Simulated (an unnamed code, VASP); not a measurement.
One calculation of CuCl, two programs

File INCAR:

```
PREC = Accurate
ENCUT = 520
EDIFF = 1E-7
ISMEAR = 0
SIGMA = 0.03
LREAL = F
LASPH = T
NELM = 60
ALGO = Normal
ISIF = 2
LWAVE = F
LCHARG = F
GGA = PS
NBANDS = 16
```

The input KPOINTS:

```
Automatic mesh
0
Gamma
  12 12 12
```

The input POSCAR:

```
CuCl
1.0
    0.0000000000      2.5558980000      2.5303390200
    2.5558980000      0.0000000000      2.5303390200
    2.5558980000      2.5558980000      0.0000000000
Cu Cl
1 1
Direct
    0.0000000000      0.0000000000      0.0000000000
    0.5000000000      0.5000000000      0.5000000000
```

Input for the unnamed code:

```yaml
crystal:
  lattice:
    - [0.0, 2.555898, 2.53033902]
    - [2.555898, 0.0, 2.53033902]
    - [2.555898, 2.555898, 0.0]
  atoms:
    - { symbol: Cu, position: [0.0, 0.0, 0.0] }
    - { symbol: Cl, position: [0.5, 0.5, 0.5] }
basis:
  ecutwfc: 420
kpoints:
  mp_grid: { grid: [12, 12, 12] }
hamiltonian:
  xc: pbesol
scf:
  occupations: { method: gaussian, width: 0.03 }
output:
  forces: true
  stress: true
  eigenvalues: true
```

Change from the starting cell: strain -0.0100 x Voigt [0, 0, 1, 0, 0, 0], atoms carried along.

Alike in both runs: task single point; functional PBEsol; k mesh 12 × 12 × 12; occupations gaussian, width 0.03 eV; no spin polarisation.

```csv
,VASP,unnamed code
version,VASP 6.6.1,unnamed code
potentials or method,"VASP PAW PBE potentials, release 64 (Cu, Cl)","scalar-relativistic, plane waves, PAW"
plane-wave cutoff (eV),520,420
valence electrons in the cell,18,26
```

The unnamed code gave:

- gap on the k mesh at the Fermi level (eV): 0.21
- least direct gap on the mesh (eV): 1.70
- pressure (GPa): -3.6

Q: Estimate VASP's values.

A: gap on the k mesh at the Fermi level (eV): 0.20; least direct gap on the mesh (eV): 1.71; pressure (GPa): -3.5.

The two sets of potentials don't hold the same shells in valence.

Caveats: the PAW data sets were made with another functional, which shifts forces and pressure a little (VASP). A k mesh can miss the band edges.
